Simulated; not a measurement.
## Gd on an Al site in Al2O3

All numbers are calculated (PBEsol+U (Gd 6 eV), collinear spin, no spin-orbit coupling; PAW set soft_2, 420 eV, k-mesh 3×3×3), not measured. The host itself was relaxed with PBEsol.

The relaxed host crystal (Kohn–Sham gap 6.03 eV over the whole zone):

```
CELL_PARAMETERS angstrom
2.38693 1.37810 4.33829
-2.38693 1.37810 4.33829
0.00000 -2.75619 4.33829
ATOMIC_POSITIONS crystal
Al 0.14792 0.14792 0.14792
Al 0.35208 0.35208 0.35208
Al 0.64792 0.64792 0.64792
Al 0.85208 0.85208 0.85208
O 0.94414 0.55586 0.25000
O 0.44414 0.75000 0.05586
O 0.55586 0.25000 0.94414
O 0.25000 0.94414 0.55586
O 0.75000 0.05586 0.44414
O 0.05586 0.44414 0.75000
```

Supercell of 20 atoms, rows of the matrix [[1,0,-1],[0,1,-1],[1,1,0]] times the cell vectors; Gd on an Al site at (0.148, 0.148, 0.148) in fractions of the cell above. Atoms are relaxed at the host's cell, from a start shaken by 0.03 Å near the defect; charged cells sit in a uniform background. The cell loses 1 of its 8 Al, so this is a heavily doped crystal.

The defect was relaxed in the charges 0, -1. Distances from the Gd atom (Å), by shell of the perfect crystal:

| shell | perfect crystal | state A | state B |
| --- | --- | --- | --- |
| 3 O | 1.86 | 2.14 | 2.20 |
| 3 O | 1.97 | 2.36 | 2.37 |

| state | moment of the cell (μB) | moment on Gd (μB) | 4f electrons on Gd | gap of the cell on the mesh (eV) | carriers |
| --- | --- | --- | --- | --- | --- |
| A | 7.00 | 6.77 | 7.1 | 5.44 | none in the bands |
| B | 8.00 | 6.93 | 7.1 | 0.17 | in a band of the host or near its edge |

On this mesh the host's own supercell has a gap of 6.03 eV.

Which state has which charge?

A has charge 0; B has charge -1.

What do these numbers say about the valence and the carriers?

The moment on Gd matches Gd3+ (4f7) at charge 0. At charge -1 a carrier lies in a band of the host or at its edge (levels aligned by the semicore states), so it isn't shown to be bound to the defect (semilocal functionals spread carriers too far and can miss a bound one), and no level is taken from that state.

Which charge does the defect take as the Fermi level crosses the gap?

No transition between neighbouring charges can be given. Lowest charge for a Fermi level at the valence band top: 0, at mid gap: 0, at the conduction band bottom: 0 (among the charges 0, -1).

No formation energy is given, since the elements' reference energies were found without the U used here.

Caveats: open f or d shells may hold a state above the lowest; at charge -1: bands were filled unevenly over the k points at some point of the run; semilocal functionals make gaps too small, which shifts levels too; small supercell, so energies and levels can be off by tenths of an eV; one random start near the defect, so other minima are possible; the program doubts the potential alignment, as is usual in cells this small.

Cost: 6 of the runs behind this needed 0.94 to 57 s of wall time each (median 26 s), on 8 threads of Arm Neoverse V2. Among them: PBEsol single point (20 atoms), 0.94 s; PBEsol cell relaxation (10 atoms), 7.3 s; PBEsol phonon run, 44 s; PBEsol+U relaxation (2 runs, 20 atoms), 53 to 57 s each. Launch command: `dft run input.yaml --threads 8 --pin off --max-ram 16384MiB --backend cpu --events-out ev --progress --plain --runs-dir out`. The times give a sense of scale, and aren't a controlled comparison. The machines were shared, so the times are rough. The program was a development build.
